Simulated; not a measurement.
## YCu: what symmetry allows forces and stress to be

```xyz
2
Lattice="3.4581 0.0000 0.0000 0.0000 3.4581 0.0000 0.0000 0.0000 3.4581" Properties=species:S:1:pos:R:3 pbc="T T T"
Y     0.0000    0.1500    0.0000
Cu    1.7291    1.7291    1.7291
```

Computed with DFT PBE, scalar-relativistic, plane waves, PAW.

Cutoff 420 eV; k points 10×10×10 on the computed 2-atom cell (Γ-centred); Gaussian smearing, width 0.10 eV; no spin polarisation.

This distorted cell has space group P4mm, with 8 operations.

Without a calculation: in which directions can each atom feel a force?

A force must be left unchanged by every operation that keeps its atom in place, so it lies in the space that those operations leave fixed. Atoms that the group maps onto each other feel forces of one size.
```
atom site symmetry operations at the site equivalent to atom allowed force (Cartesian)
  Y1            4mm                       8                   1   along (0.00, 1.00, 0.00)
 Cu2            4mm                       8                   2   along (0.00, 1.00, 0.00)
```

That leaves 2 independent force components of 6, tied by 1 condition that the forces sum to zero, so 1 remains. A relaxation in this cell that keeps the symmetry moves the atoms in these directions alone.

And the stress tensor?

It must be invariant under the point group, which leaves 2 independent components: yz, xz, xy vanish; xx = zz.

Do the computed values obey this?

Yes. Forces (eV/Å):
```
Y1   0.000 -0.427  0.000
Cu2  0.000  0.427  0.000
```

Stress (GPa, compression positive, xx yy zz yz xz xy): 2.13 1.92 2.13 0.00 0.00 0.00. The program imposes the same operations on density, forces and stress, so this confirms the analysis and is no independent test of the calculation.

Timing: the PBE single point behind this (2 atoms in its input) needed 6.9 s of wall time on one thread (processor not recorded). The command was `dft run input.yaml --threads 1 --pin off --max-ram 1331MiB --backend cpu --events-out ev --progress --plain --runs-dir out`. The program was a development build.
